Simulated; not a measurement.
Field gradients of WO₃ from run to run

Cell of run 1: a refined structure from the COD, taken as it stands.

```cif
data_structure
_symmetry_space_group_name_H-M 'P 1'
_symmetry_Int_Tables_number 1
_cell_length_a 7.2980
_cell_length_b 7.2980
_cell_length_c 3.8990
_cell_angle_alpha 90.000
_cell_angle_beta 90.000
_cell_angle_gamma 120.000
_cell_volume 179.84
loop_
_atom_site_label
_atom_site_type_symbol
_atom_site_fract_x
_atom_site_fract_y
_atom_site_fract_z
_atom_site_occupancy
W1 W 0.50000 0.00000 0.00000 1
W2 W 0.50000 0.50000 0.00000 1
W3 W 0.00000 0.50000 0.00000 1
O4 O 0.50000 0.00000 0.50000 1
O5 O 0.50000 0.50000 0.50000 1
O6 O 0.00000 0.50000 0.50000 1
O7 O 0.21200 0.42400 0.00000 1
O8 O 0.78800 0.21200 0.00000 1
O9 O 0.57600 0.78800 0.00000 1
O10 O 0.78800 0.57600 0.00000 1
O11 O 0.21200 0.78800 0.00000 1
O12 O 0.42400 0.21200 0.00000 1
```

Sites (sets of like atoms) are named by element and the number of their first atom in this list.

Relaxed positions (PBE, cell held):

```
CELL_PARAMETERS angstrom
7.29800 0.00000 0.00000
-3.64900 6.32025 0.00000
0.00000 0.00000 3.89900
ATOMIC_POSITIONS crystal
W 0.50000 0.00000 0.00000
W 0.50000 0.50000 0.00000
W 0.00000 0.50000 0.00000
O 0.50000 0.00000 0.50000
O 0.50000 0.50000 0.50000
O 0.00000 0.50000 0.50000
O 0.21157 0.42313 0.00000
O 0.78843 0.21157 0.00000
O 0.57687 0.78843 0.00000
O 0.78843 0.57687 0.00000
O 0.21157 0.78843 0.00000
O 0.42313 0.21157 0.00000
```

All runs are DFT with the program (plane waves and PAW, scalar-relativistic unless spin–orbit coupling is named, Γ-centred meshes, Fermi–Dirac smearing where given) in this cell.

Run 1: PBE, atoms as given; 420 eV, 4×4×6 k-points, smearing 0.02 eV.
Run 2: PBE, atoms relaxed; 420 eV, 4×4×6 k-points, smearing 0.02 eV.
Run 3: r2SCAN, at the relaxed atoms; 500 eV, 4×4×6 k-points, smearing 0.02 eV.
Run 4: PBE with spin–orbit coupling, at the relaxed atoms; 420 eV, 4×4×6 k-points, smearing 0.02 eV.

```csv
run,W V_zz (η),O4 V_zz (η),O7 V_zz (η)
1,19.33 (0.57),4.44 (0.01),1.98 (0.13)
2,?,?,?
3,19.04 (0.49),4.76 (0.03),2.28 (0.13)
4,18.93 (0.53),4.52 (0.01),2.09 (0.15)
```

V_zz in 10²¹ V/m².

Problem. Estimate the row of run 2.

Solution. W: 18.84 (0.51); O4: 4.43 (0.02); O7: 2.00 (0.14). It lies nearest to run 4, from whose tensors on these sites it differs by 0.25 at most (largest principal value of the difference, on W). Taken one at a time, the positions of the atoms (as given or relaxed) move the tensors on these sites by up to 0.92 (largest principal value of the change, on W), the functional (r2SCAN with its higher cutoff) by 0.33 (O4), spin–orbit coupling by 0.25 (W).

The cell isn't the equilibrium one in runs 1, 2, 3, 4 (calculated pressure 3, 3, -2, 3 GPa, with larger principal stresses), and the entry's cell may itself be off.

Timing: 4 timed runs behind this (inputs of 12 atoms) took 14 s to 1.7 min of wall time each, on one thread of Arm Neoverse V2. Launch command: `dft run input.yaml --threads 1 --pin off --max-ram 2560MiB --backend cpu --events-out ev --progress --plain --runs-dir out`. The hosts were shared, so the times are rough. The program was a development build.
